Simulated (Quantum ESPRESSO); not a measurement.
The system is TiRh.

```
Rh Ti
1.0
     3.11520    0.00000    0.00000
     0.00000    3.11520    0.00000
     0.00000    0.00000    3.11520
Rh Ti
1 1
Cartesian
  0.0000 0.0000 0.0000
  1.5576 1.5576 1.5576
```

The cell comes from a database or a generator and needn't be the stable form of this composition.

* Program: Quantum ESPRESSO 7.5
* Task: phonons and electron-phonon coupling
* Functional: PBE
* Potentials or basis: GBRV 1.5 PBE
* Cutoff: 612 eV
* Density cutoff: 4898 eV
* k mesh: 6 × 6 × 6
* Occupations: methfessel-paxton, width 0.272 eV
* Spin: no spin polarisation
* Mixing beta: 0.5
* Most SCF iterations: 120
* SCF threshold: 4e-10 Ry
* q mesh: 3 × 3 × 3

The cell and the atoms were relaxed first, to 15.05 Å³/atom (a = 3.111 Å, b = 3.111 Å, c = 3.111 Å, α = 90.00°, β = 90.00°, γ = 90.00°), and the response was taken there.

Levels for the coupling come from a 18 × 18 × 18 mesh; ten broadenings of the double delta from 0.07 to 0.68 eV; Tc from the McMillan formula in the Allen-Dynes form.

Task: How strong is the electron-phonon coupling, and what superconducting temperature follows?

Result: Over broadenings from 0.27 to 0.54 eV, λ lies between 2.41 and 2.70 and ω_log near 83 K, which gives Tc from 13.4 to 14.3 K at μ* = 0.10 and from 12.6 to 13.6 K at μ* = 0.13.

Electron-phonon coupling by broadening of the double delta (levels on a 18 × 18 × 18 mesh):
| broadening (eV) | λ | N(E_F) (states/eV a spin and cell) | ω_log (K) | Tc, μ* 0.10 (K) | Tc, μ* 0.13 (K) |
| --- | --- | --- | --- | --- | --- |
| 0.07 | 3.13 | 1.629 | 87 | 15.9 | 15.1 |
| 0.14 | 2.83 | 1.499 | 85 | 14.9 | 14.2 |
| 0.20 | 2.74 | 1.457 | 84 | 14.5 | 13.8 |
| 0.27 | 2.70 | 1.416 | 84 | 14.3 | 13.6 |
| 0.34 | 2.64 | 1.370 | 83 | 14.1 | 13.4 |
| 0.41 | 2.57 | 1.323 | 83 | 13.9 | 13.1 |
| 0.48 | 2.49 | 1.278 | 83 | 13.6 | 12.9 |
| 0.54 | 2.41 | 1.237 | 83 | 13.4 | 12.6 |
| 0.61 | 2.32 | 1.199 | 83 | 13.1 | 12.4 |
| 0.68 | 2.24 | 1.164 | 83 | 12.9 | 12.1 |

Phonon frequencies at the corners of the path (cm⁻¹, interpolated; i marks imaginary ones):
```csv
point,frequencies
Γ,0 0 0 177 177 177
X,75 75 119 155 155 234
M,33 33 58 155 240 240
R,75 75 75 204 204 204
```

Coupling and linewidth of each mode at the computed q points (broadening 0.27 eV):
```csv
q,cm⁻¹,λ of the modes,linewidths (GHz)
"(0.00, 0.00, 0.33)",70 70 115 159 159 216,0.37 0.37 0.21 0.09 0.09 0.23,30 30 45 36 39 180
"(0.00, 0.33, 0.33)",47 67 74 155 219 226,1.04 0.55 0.76 0.05 0.05 0.06,39 41 68 21 42 54
"(0.33, 0.33, 0.33)",41 81 81 202 202 211,2.37 0.46 0.47 0.09 0.09 0.08,67 49 50 62 62 59
```

The smallest broadenings aren't converged on these meshes, and μ* is assumed, not computed; spin fluctuations are left out.

Caveat: the k mesh is coarse; the mesh is thin for the phonons of a metal; λ from interpolated matrix elements is rough: modes that symmetry makes equal can differ by tens of percent.

The Quantum ESPRESSO run behind this (2 atoms in its input) took 29 min on one thread of Arm Neoverse V2. The host was shared with other jobs, which can slow a run.
